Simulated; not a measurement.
An input (plane waves, PAW) for Zr₂Ir that has something wrong with it:

```yaml
crystal:
  lattice:
    - [-3.2640693479, 3.2640693479, 2.8720404895]
    - [3.2640693479, -3.2640693479, 2.8720404895]
    - [3.2640693479, 3.2640693479, -2.8720404895]
  atoms:
    - { symbol: Ir, position: [0.75, 0.75, 0.0] }
    - { symbol: Ir, position: [0.25, 0.25, 0.0] }
    - { symbol: Zr, position: [0.6709449937, 0.1709449937, 0.8418899874] }
    - { symbol: Zr, position: [0.3290550063, 0.8290550063, 0.1581100126] }
    - { symbol: Zr, position: [0.8290550063, 0.6709449937, 0.5] }
    - { symbol: Zr, position: [0.1709449937, 0.3290550063, 0.5] }
basis:
  ecutwfc: 420
  ecutrho_ratio: 4
kpoints:
  mp_grid: { grid: [8, 8, 8] }
hamiltonian:
  xc: pbe
scf:
  occupations: { method: fermi_dirac, width: 5.0 }
  max_iter: 50
output:
  forces: true
  stress: true
```

Launched as:
```sh
dft run input.yaml --threads 4 --pin off --max-ram 7168MiB --backend cpu --events-out ev --progress --plain --runs-dir out
```

What the program printed:

```
SCF iter   1: F=—  HF=-40790.101731 eV  |F-HF|=—  |Δ(HF+E_count)|=         —  Δρ=1.23e-1  dr2=5.45e1  ethr=1.77e-3  ⟨swp⟩=8.0  Hψ=69195  notcnv=0
SCF iter   2: F=—  HF=-40783.605910 eV  |F-HF|=—  |Δ(HF+E_count)|=    6.50e0  Δρ=7.74e-2  dr2=2.24e1  ethr=1.77e-3  ⟨swp⟩=1.0  Hψ=18998  notcnv=0
SCF iter   3: F=—  HF=-40779.025106 eV  |F-HF|=—  |Δ(HF+E_count)|=    4.58e0  Δρ=1.03e-2  dr2=2.24e-1  ethr=1.77e-3  ⟨swp⟩=1.0  Hψ=18284  notcnv=0
SCF iter   4: F=—  HF=-40778.980309 eV  |F-HF|=—  |Δ(HF+E_count)|=   4.48e-2  Δρ=1.53e-3  dr2=2.73e-3  ethr=2.73e-4  ⟨swp⟩=1.0  Hψ=18914  notcnv=0
SCF iter   5: F=—  HF=-40778.980051 eV  |F-HF|=—  |Δ(HF+E_count)|=   2.57e-4  Δρ=3.92e-4  dr2=4.10e-4  ethr=3.33e-6  ⟨swp⟩=1.0  Hψ=16562  notcnv=0
SCF iter   6: F=—  HF=-40778.979943 eV  |F-HF|=—  |Δ(HF+E_count)|=   1.08e-4  Δρ=1.16e-4  dr2=2.86e-5  ethr=5.00e-7  ⟨swp⟩=1.0  Hψ=16520  notcnv=0
SCF iter   7: F=—  HF=-40778.979935 eV  |F-HF|=—  |Δ(HF+E_count)|=   7.95e-6  Δρ=2.87e-5  dr2=1.26e-6  ethr=3.48e-8  ⟨swp⟩=2.0  Hψ=16753  notcnv=0
SCF iter   8: F=-40778.979935 eV  HF=-40778.979935 eV  |F-HF|=1.64e-8  |Δ(HF+E_count)|=   4.34e-8  Δρ=6.27e-6  dr2=5.59e-8  ethr=1.49e-10  ⟨swp⟩=3.0  Hψ=25517  notcnv=0
```

```
SCF 1 converged in 8 iterations: F = -40778.979935 eV  dr2 = 5.59e-8
SCF converged after 8 iterations
Free energy (F): -40778.979935 eV
E sigma→0 (E₀):  -40640.069326 eV
Entropy (-TS):   -277.821218 eV (-46303.536 meV/atom)
Fermi energy:    15.063251 eV
--- Forces (eV/Å), atoms counted from 1 ---
  atom   1  Ir     0.00000000     0.00000000     0.00000000
  atom   2  Ir     0.00000000     0.00000000     0.00000000
  atom   3  Zr    -1.63259950    -1.63259950     0.00000000
  atom   4  Zr     1.63259950     1.63259950     0.00000000
  atom   5  Zr    -1.63259950     1.63259950     0.00000000
  atom   6  Zr     1.63259950    -1.63259950     0.00000000
--- Stress (GPa, compression-positive) ---
      111.933996       0.000000       0.000000
        0.000000     111.933996       0.000000
        0.000000       0.000000     111.226127
  P = ⅓ Tr σ = 111.6980 GPa (1116.980 kbar)
```

**Question.** What is wrong with it?

**Answer.** A smearing of electronvolts. Against the sound input: scf.occupations: {"method": "gaussian", "width": 0.05} → {"method": "fermi_dirac", "width": 5.0} (the cap on iterations is only a precaution).

The run converged all the same; its pressure of 112 GPa shows the fault against the sound run's. Its energy lies -5008 meV/atom from the sound one. Cost: 30 s on 4 threads of Arm Neoverse V2 (shared host), peak memory 1.9 GiB. The run before the change (PBE, 420 eV, 8×8×8 mesh) gave:

| run | P (GPa) | gap on the mesh (eV) | cell moment (μB) | largest force component (eV/Å) |
| --- | --- | --- | --- | --- |
| sound | 0.0 | metal | – | 0.000 |
| spoiled | 111.7 | metal | – | 1.633 |

The chain of runs began from a structure of the Materials Project database, expanded in volume; all values here are this work's own. Such entries can be computed or ordered models and not known phases.
